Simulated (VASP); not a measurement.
# SnS (F-43m) in VASP: equation of state

How stiff is SnS in PBE, and what volume does it want? The cell is scaled to several volumes.

Program: VASP 6.6.1. These are calculated values, not measurements. Logs are shortened: lines on timing, memory, paths and dates and some standing lists are left out, and cuts for length are marked.

### Step 1. Starting point

It takes space group F-43m (No. 216, cubic). Conventional cell: a = 6.530 Å, b = 6.530 Å, c = 6.530 Å, α = 90.00°, β = 90.00°, γ = 90.00°. Sn (site symmetry -43m) has 4 S at 2.83 Å as nearest neighbours. Around S (site symmetry -43m) lie 4 Sn at 2.83 Å.

Measurements of this composition are mostly on another form, of space group No. 62.

### Step 2. Equation of state, PBE, 32.72 Å³/atom (volume scaled by 0.94)

File INCAR:

```
SYSTEM = SnS
PREC     = Accurate       ! precision mode
ENCUT    = 520            ! plane-wave cutoff, eV
EDIFF    = 1E-7           ! SCF threshold, eV
ISMEAR   = -1             ! smearing method
SIGMA    = 0.05           ! smearing width, eV
LREAL    = .FALSE.        ! projectors in reciprocal space
LASPH    = .TRUE.         ! aspherical terms in the spheres
NELM     = 60             ! most SCF steps
ALGO     = Normal         ! electronic algorithm
ISIF     = 2              ! what is computed and relaxed
LWAVE    = .FALSE.        ! write WAVECAR
LCHARG   = .FALSE.        ! write CHGCAR
GGA      = PE             ! functional
NBANDS   = 17             ! bands
```

File KPOINTS:

```
regular mesh
0
G
  7 7 7
  0 0 0
```

File POSCAR:

```
SnS
1.0
    0.0000000000      3.1984877462      3.1984877462
    3.1984877462      0.0000000000      3.1984877462
    3.1984877462      3.1984877462      0.0000000000
Sn S
1 1
Direct
    0.0000000000      0.0000000000      0.0000000000
    0.2500000000      0.2500000000      0.2500000000
```

Potentials or basis: VASP PAW PBE potentials, release 64 (Sn_d, S).

Command:

```sh
$ cat potpaw_PBE.64/Sn_d/POTCAR potpaw_PBE.64/S/POTCAR > POTCAR
$ mpirun -np 1 vasp_std > vasp.out
```

OUTCAR:

```text
SYSTEM = SnS
   PREC = Accurate
   ENCUT = 520
   EDIFF = 1E-7
   ISMEAR = -1
   LREAL = .FALSE.
   LASPH = .TRUE.
   NELM = 60
   ISIF = 2
   GGA = PE

 Found     20 irreducible k-points:

 Following reciprocal coordinates:
            Coordinates               Weight
  0.000000  0.000000  0.000000      1.000000
  0.142857  0.000000  0.000000      8.000000
  0.285714  0.000000  0.000000      8.000000
  0.428571  0.000000  0.000000      8.000000
  0.142857  0.142857  0.000000      6.000000
  0.285714  0.142857  0.000000     24.000000
   k-points           NKPTS =     20   k-points in BZ     NKDIM =     20   number of bands    NBANDS=     17
   number of dos      NEDOS =    301   number of ions     NIONS =      2
   total plane-waves  NPLWV =  46656
   dimension x,y,z NGX =    36 NGY =   36 NGZ =   36
   dimension x,y,z NGXF=    72 NGYF=   72 NGZF=   72
   ions per type =               1   1
   NGX,Y,Z   is equivalent  to a cutoff of  13.23, 13.23, 13.23 a.u.
   NGXF,Y,Z  is equivalent  to a cutoff of  26.46, 26.46, 26.46 a.u.
 SYSTEM =  SnS
   PREC   = accura    normal or accurate (medium, high low for compatibility)
   ISTART =      0    job   : 0-new  1-cont  2-samecut
   ICHARG =      2    charge: 1-file 2-atom 10-const
   ISPIN  =      1    spin polarized calculation?
   LNONCOLLINEAR =      F non collinear calculations
   LSORBIT =      F    spin-orbit coupling
   LASPH  =      T    aspherical Exc in radial PAW
   ENCUT  =  520.0 eV  38.22 Ry    6.18 a.u.   8.41  8.41  8.41*2*pi/ulx,y,z
   NELM   =     60;   NELMIN=  2; NELMDL= -5     # of ELM steps
   EDIFF  = 0.1E-06   stopping-criterion for ELM
   LREAL  =      F    real-space projection
   EDIFFG = 0.1E-05   stopping-criterion for IOM
   NSW    =      0    number of steps for IOM
   IBRION =     -1    ionic relax: 0-MD 1-quasi-New 2-CG
   NFREE  =      0    steps in history (QN), initial steepest desc. (CG)
   ISIF   =      2    stress and relaxation
   ISYM   =      2    0-nonsym 1-usesym 2-fastsym
   POTIM  = 0.5000    time-step for ionic-motion
   TEBEG  =    0.0;   TEEND  =   0.0 temperature during run
   PSTRESS=    0.0 pullay stress
   NELECT =      20.0000    total number of electrons
   NUPDOWN=      -1.0000    fix difference up-down
   EMIN   =  10.00;   EMAX   =-10.00  energy-range for DOS
   EFERMI =   0.00;   METHOD = LEGACY
   ISMEAR =    -1;   SIGMA  =   0.05  broadening in eV -4-tet -1-fermi 0-gaus
   EFERMI_NEDOS =   21; number of points for ismear=-14 and -15
   IALGO  =     38    algorithm
   IMIX   =      4    mixing-type and parameters
     AMIX     =   0.40;   BMIX     =  1.00
     AMIX_MAG =   1.60;   BMIX_MAG =  1.00
  volume/ion in A,a.u.               =      32.72       220.82
  Fermi-wavevector in a.u.,A,eV,Ry     =   1.102715  2.083830 16.544432  1.215981
  Thomas-Fermi vector in A             =   2.239163
   LORBIT       =      0    0 simple, 1 ext, 2 COOP (PROOUT), +10 PAW based schemes
   GGA     = PE    functional components
   LHFCALC =     F    Hartree Fock is set to
   AEXX    =    0.0000 exact exchange contribution
   IVDW    =     0    specifies the selected vdW correction
   LEPSILON=     F    determine dielectric tensor
   LRPA    =     F    only Hartree local field effects (RPA)
 non-spin polarized calculation
  energy-cutoff  :      520.00
  volume of cell :       65.44
 maximum number of plane-waves:      1807
 NGX is ok and might be reduce to    36
   NGX = 17   NGY = 17   NGZ = 17

 number of electron      20.0000005 magnetization

 Free energy of the ion-electron system (eV)
  ---------------------------------------------------
  ext. energy  EPLUGINS =         0.00000000
  ---------------------------------------------------
  free energy    TOTEN  =        -8.28045993 eV

  energy without entropy =       -8.27787530  energy(sigma->0) =       -8.27916761

 E-fermi :   4.0087     XC(G=0):  -8.1983

 val. band max:        3.8631170323   @ k =  -0.2857   0.4286   0.1429
 cond. band min:       4.0703021425   @ k =   0.4286   0.4286   0.0000
 fundamental gap:      0.2071851101
 Fermi energy:         4.0087082843

 k-point     1 :       0.0000    0.0000    0.0000
  band No.  band energies     occupation
      1     -17.6985      2.00000
      2     -17.6985      2.00000
      3     -17.6985      2.00000
      4     -17.6801      2.00000
      5     -17.6801      2.00000
      6      -9.3850      2.00000
[... 9 lines left out ...]
     16      11.7274      0.00000
     17      13.1709      0.00000

 k-point     2 :       0.1429    0.0000    0.0000
  band No.  band energies     occupation
      1     -17.6994      2.00000
      2     -17.6974      2.00000
      3     -17.6974      2.00000
      4     -17.6800      2.00000
      5     -17.6800      2.00000
      6      -9.2844      2.00000
[... 9 lines left out ...]
     16      11.1707      0.00000
     17      12.6497      0.00000

 k-point     3 :       0.2857    0.0000    0.0000
  band No.  band energies     occupation
      1     -17.7016      2.00000
      2     -17.6953      2.00000
      3     -17.6953      2.00000
      4     -17.6794      2.00000
      5     -17.6794      2.00000
      6      -9.0334      2.00000
[... 9 lines left out ...]
     16      11.0728      0.00000
     17      13.1776      0.00000

 k-point     4 :       0.4286    0.0000    0.0000
  band No.  band energies     occupation
      1     -17.7034      2.00000
      2     -17.6940      2.00000
      3     -17.6940      2.00000
      4     -17.6784      2.00000
      5     -17.6784      2.00000
      6      -8.7989      2.00000
[... 9 lines left out ...]
     16      11.9225      0.00000
     17      12.5001      0.00000

 k-point     5 :       0.1429    0.1429    0.0000
  band No.  band energies     occupation
      1     -17.7011      2.00000
      2     -17.6963      2.00000
      3     -17.6963      2.00000
      4     -17.6807      2.00000
      5     -17.6793      2.00000
      6      -9.2505      2.00000
[... 9 lines left out ...]
     16      11.9514      0.00000
     17      13.7172      0.00000

 k-point     6 :       0.2857    0.1429    0.0000
  band No.  band energies     occupation
      1     -17.7032      2.00000
      2     -17.6944      2.00000
      3     -17.6940      2.00000
      4     -17.6809      2.00000
      5     -17.6785      2.00000
      6      -9.0474      2.00000
[... 9 lines left out ...]
     16      11.9341      0.00000
     17      13.5696      0.00000

 [... further k-points ...]

------------------------ aborting loop because EDIFF is reached ----------------------------------------

  FORCE on cell =-STRESS in cart. coord.  units (eV):
  Direction    XX          YY          ZZ          XY          YZ          ZX
  --------------------------------------------------------------------------------------
  -------------------------------------------------------------------------------------
  Total        0.9375676      0.9375676      0.9375676     -0.0000000      0.0000000     -0.0000000
  in kB       22.9535105     22.9535105     22.9535105     -0.0000000      0.0000000     -0.0000000
  external PRESSURE =      22.9535105 kB  Pullay stress =       0.0000000 kB

 VOLUME and BASIS-vectors are now :
 -----------------------------------------------------------------------------
  energy-cutoff  :      520.00
  volume of cell :       65.44
      direct lattice vectors                 reciprocal lattice vectors
     0.000000000  3.198487746  3.198487746    -0.156323875  0.156323875  0.156323875
     3.198487746  0.000000000  3.198487746     0.156323875 -0.156323875  0.156323875
     3.198487746  3.198487746  0.000000000     0.156323875  0.156323875 -0.156323875

 POSITION                                       TOTAL-FORCE (eV/Angst)
 -----------------------------------------------------------------------------------
      0.00000      0.00000      0.00000        -0.000000     -0.000000     -0.000000
      1.59924      1.59924      1.59924         0.000000      0.000000      0.000000
 -----------------------------------------------------------------------------------
    total drift:                               -0.000000     -0.000000     -0.000000

  FREE ENERGIE OF THE ION-ELECTRON SYSTEM (eV)
  ---------------------------------------------------
  free  energy   TOTEN  =        -8.2804599270 eV

  energy  without entropy=       -8.2778752969  energy(sigma->0) =       -8.27916761
```

Run time: 31 s. Hardware: 1 thread of AMD EPYC 7R43 (Zen 3), shared host; peak memory 0.17 GiB.

What came out:

```
Free energy            : -8.2805 eV
Pressure               : 2.3 GPa
Band gap on the k mesh : 0.21 eV, indirect (least direct gap 0.67 eV)
```

Caveat: spin-orbit coupling is left out, which moves the levels of the heavy elements; an odd mesh through Γ misses points on the zone boundary, where band edges often lie.

### Step 3. Equation of state, PBE, 33.42 Å³/atom (volume scaled by 0.96)

File INCAR:

```
ALGO = Normal
EDIFF = 1E-7
ENCUT = 520
GGA = PE
ISIF = 2
ISMEAR = -1
LASPH = True
LCHARG = False
LREAL = False
LWAVE = False
NBANDS = 17
NELM = 100
PREC = Accurate
SIGMA = 0.05
```

File KPOINTS:

```
k-points
0
Gamma
  7 7 7
```

File POSCAR:

```
SnS
1.0
    0.0000000000      3.2210130499      3.2210130499
    3.2210130499      0.0000000000      3.2210130499
    3.2210130499      3.2210130499      0.0000000000
Sn S
1 1
Direct
    0.0000000000      0.0000000000      0.0000000000
    0.2500000000      0.2500000000      0.2500000000
```

Potentials or basis: VASP PAW PBE potentials, release 64 (Sn_d, S).

Command:

```sh
$ cat potpaw_PBE.64/Sn_d/POTCAR potpaw_PBE.64/S/POTCAR > POTCAR
$ mpirun -np 1 vasp_std > vasp.out
```

It took 33 s on 1 thread of AMD EPYC 7R43 (Zen 3), shared host; peak memory 0.17 GiB.

It converged, with:

* Free energy: -8.2970 eV
* Pressure: 1.4 GPa
* Band gap on the k mesh: 0.28 eV, indirect (least direct gap 0.72 eV)

Caveat: spin-orbit coupling is left out, which moves the levels of the heavy elements; an odd mesh through Γ misses points on the zone boundary, where band edges often lie.

### Step 4. Equation of state, PBE, 34.11 Å³/atom (volume scaled by 0.98)

File INCAR:

```
SYSTEM = SnS
  PREC = Accurate
  ENCUT = 520
  EDIFF = 1E-7
  ISMEAR = -1
  SIGMA = 0.05
  LREAL = .FALSE.
  LASPH = .TRUE.
  NELM = 100
  ALGO = Normal
  ISIF = 2
  LWAVE = .FALSE.
  LCHARG = .FALSE.
  GGA = PE
  NBANDS = 17
```

File KPOINTS:

```
Automatic mesh
0
G
  7 7 7
  0 0 0
```

File POSCAR:

```
SnS
1.0
    0.0000000000      3.2432276350      3.2432276350
    3.2432276350      0.0000000000      3.2432276350
    3.2432276350      3.2432276350      0.0000000000
Sn S
1 1
Direct
    0.0000000000      0.0000000000      0.0000000000
    0.2500000000      0.2500000000      0.2500000000
```

Command:

```sh
$ cat potpaw_PBE.64/Sn_d/POTCAR potpaw_PBE.64/S/POTCAR > POTCAR
$ mpirun -np 1 vasp_std > vasp.out
```

Wall time 30 s (1 thread of AMD EPYC 7R43 (Zen 3), shared host); peak memory 0.17 GiB.

It converged, with:

* Free energy: -8.3062 eV
* Pressure: 0.6 GPa
* Band gap on the k mesh: 0.34 eV, indirect (least direct gap 0.76 eV)

Caveat: spin-orbit coupling is left out, which moves the levels of the heavy elements; an odd mesh through Γ misses points on the zone boundary, where band edges often lie.

### Step 5. Equation of state, PBE, 35.51 Å³/atom (volume scaled by 1.02)

File INCAR:

```
SYSTEM = SnS
ALGO     = Normal         ! electronic algorithm
EDIFF    = 1E-7           ! SCF threshold, eV
ENCUT    = 520            ! plane-wave cutoff, eV
GGA      = PE             ! functional
ISIF     = 2              ! what is computed and relaxed
ISMEAR   = -1             ! smearing method
LASPH    = .True.         ! aspherical terms in the spheres
LCHARG   = .False.        ! write CHGCAR
LREAL    = .False.        ! projectors in reciprocal space
LWAVE    = .False.        ! write WAVECAR
NBANDS   = 17             ! bands
NELM     = 80             ! most SCF steps
PREC     = Accurate       ! precision mode
SIGMA    = 0.05           ! smearing width, eV
```

File KPOINTS:

```
k-points
0
Gamma
  7 7 7
  0 0 0
```

File POSCAR:

```
SnS
1.0
    0.0000000000      3.2867660871      3.2867660871
    3.2867660871      0.0000000000      3.2867660871
    3.2867660871      3.2867660871      0.0000000000
Sn S
1 1
Direct
    0.0000000000      0.0000000000      0.0000000000
    0.2500000000      0.2500000000      0.2500000000
```

Command:

```sh
$ cat potpaw_PBE.64/Sn_d/POTCAR potpaw_PBE.64/S/POTCAR > POTCAR
$ mpirun -np 1 vasp_std > vasp.out
```

It took 28 s on 1 thread of AMD EPYC 7R43 (Zen 3), shared host; peak memory 0.16 GiB.

It converged, with:

* Free energy: -8.3053 eV
* Pressure: -0.8 GPa
* Band gap on the k mesh: 0.46 eV, indirect (least direct gap 0.85 eV)

Caveat: spin-orbit coupling is left out, which moves the levels of the heavy elements; an odd mesh through Γ misses points on the zone boundary, where band edges often lie.

### Step 6. Equation of state, PBE, 36.20 Å³/atom (volume scaled by 1.04)

File INCAR:

```
ALGO = Normal
EDIFF = 1E-7
ENCUT = 520
GGA = PE
ISIF = 2
ISMEAR = -1
LASPH = T
LCHARG = F
LREAL = F
LWAVE = F
NBANDS = 17
NELM = 80
PREC = Accurate
SIGMA = 0.05
```

File KPOINTS:

```
k-points
0
Gamma
  7 7 7
```

File POSCAR:

```
SnS
1.0
    0.0000000000      3.3081093221      3.3081093221
    3.3081093221      0.0000000000      3.3081093221
    3.3081093221      3.3081093221      0.0000000000
Sn S
1 1
Direct
    0.0000000000      0.0000000000      0.0000000000
    0.2500000000      0.2500000000      0.2500000000
```

Potentials or basis: VASP PAW PBE potentials, release 64 (Sn_d, S).

Command:

```sh
$ cat potpaw_PBE.64/Sn_d/POTCAR potpaw_PBE.64/S/POTCAR > POTCAR
$ mpirun -np 1 vasp_std > vasp.out
```

Run time: 35 s. Hardware: 1 thread of AMD EPYC 7R43 (Zen 3), shared host; peak memory 0.17 GiB.

The run converged. Its results:

* Free energy: -8.2963 eV
* Pressure: -1.4 GPa
* Band gap on the k mesh: 0.51 eV, indirect (least direct gap 0.88 eV)

Caveat: spin-orbit coupling is left out, which moves the levels of the heavy elements; an odd mesh through Γ misses points on the zone boundary, where band edges often lie.

### Step 7. Equation of state, PBE, 36.90 Å³/atom (volume scaled by 1.06)

File INCAR:

```
SYSTEM = SnS
  PREC = Accurate
  ENCUT = 520
  EDIFF = 1E-7
  ISMEAR = -1
  SIGMA = 0.05
  LREAL = .FALSE.
  LASPH = .TRUE.
  NELM = 100
  ALGO = Normal
  ISIF = 2
  LWAVE = .FALSE.
  LCHARG = .FALSE.
  GGA = PE
  NBANDS = 17
```

File KPOINTS:

```
Automatic mesh
0
G
  7 7 7
  0 0 0
```

File POSCAR:

```
SnS
1.0
    0.0000000000      3.3291806502      3.3291806502
    3.3291806502      0.0000000000      3.3291806502
    3.3291806502      3.3291806502      0.0000000000
Sn S
1 1
Direct
    0.0000000000      0.0000000000      0.0000000000
    0.2500000000      0.2500000000      0.2500000000
```

Command:

```sh
$ cat potpaw_PBE.64/Sn_d/POTCAR potpaw_PBE.64/S/POTCAR > POTCAR
$ mpirun -np 1 vasp_std > vasp.out
```

Run time: 28 s. Hardware: 1 thread of AMD EPYC 7R43 (Zen 3), shared host; peak memory 0.17 GiB.

The run converged. Its results:

```
Free energy            : -8.2823 eV
Pressure               : -1.9 GPa
Band gap on the k mesh : 0.56 eV, indirect (least direct gap 0.92 eV)
```

Caveat: spin-orbit coupling is left out, which moves the levels of the heavy elements; an odd mesh through Γ misses points on the zone boundary, where band edges often lie.

### Step 8. Equation of state, PBE

This step only gathers the single runs of the series.

Results:

* Equilibrium volume: 34.75 Å³/atom
* Bulk modulus: 35 GPa
* Pressure derivative of the bulk modulus: 3.6

Energy against volume, from the lowest point:
```csv
volume (Å³/atom),energy (meV/atom)
32.722,14.16
33.418,5.91
34.114,1.29
34.810,0.00
35.506,1.73
36.203,6.22
36.899,13.23
```
